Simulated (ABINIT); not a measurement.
The system is SiS2.

```
CELL_PARAMETERS angstrom
-2.77961 2.77961 4.33698
2.77961 -2.77961 4.33698
2.77961 2.77961 -4.33698
ATOMIC_POSITIONS crystal
S 0.65799 0.62500 0.53299
S 0.37500 0.90799 0.03299
S 0.87500 0.34201 0.96701
S 0.09201 0.12500 0.46701
Si 0.00000 0.00000 0.00000
Si 0.75000 0.25000 0.50000
```

The cell comes from a database or a generator and needn't be the stable form of this composition.

| Item | Value |
| --- | --- |
| Program | ABINIT 10.8.3 (patched build) |
| Task | relaxation of cell and atoms |
| Functional | LDA |
| Potentials or basis | JTH PAW LDA v2.0 |
| Cutoff | 544 eV |
| k mesh | 5 × 5 × 5 |
| Occupations | fermi-dirac, width 0.05 eV |
| Spin | no spin polarisation |

At the start: pressure -1.7 GPa; volume 22.34 Å³/atom.

Question: Where does the relaxation end?

Answer: Over 10 steps the energy falls by 10.0 meV/atom and the volume is 20.75 Å³/atom (-7.1 %); space group I-42d (No. 122, to 0.05 Å).

The path:
```csv
step,energy change (eV),largest force (eV/Å),pressure (GPa),volume (Å³)
1,0.0000,0.0496,-1.69,134.03
2,-0.0068,0.0982,-1.34,133.34
3,-0.0413,0.2135,0.24,128.47
4,-0.0554,0.0633,0.24,125.44
5,-0.0566,0.0040,0.00,125.21
6,-0.0571,0.0206,-0.12,125.14
7,-0.0581,0.0474,-0.24,124.96
8,-0.0593,0.0489,-0.21,124.63
9,-0.0599,0.0047,-0.11,124.77
10,-0.0600,0.0003,0.00,124.49
```

Final structure:
```
S Si
1.0
    -2.68792    2.68792    4.30766
     2.68792   -2.68792    4.30766
     2.68792    2.68792   -4.30766
S Si
4 2
Direct
  0.64247 0.62500 0.51747
  0.37500 0.89247 0.01747
  0.87500 0.35753 0.98253
  0.10753 0.12500 0.48253
  0.00000 0.00000 0.00000
  0.75000 0.25000 0.50000
```

Time and hardware: the LDA cell relaxation behind this (6 atoms in its input) took 7.8 min of wall time on one thread of Intel Xeon 6975P-C (Granite Rapids). Command: `abinit run.abi > log 2>&1`. The host was shared with other jobs.
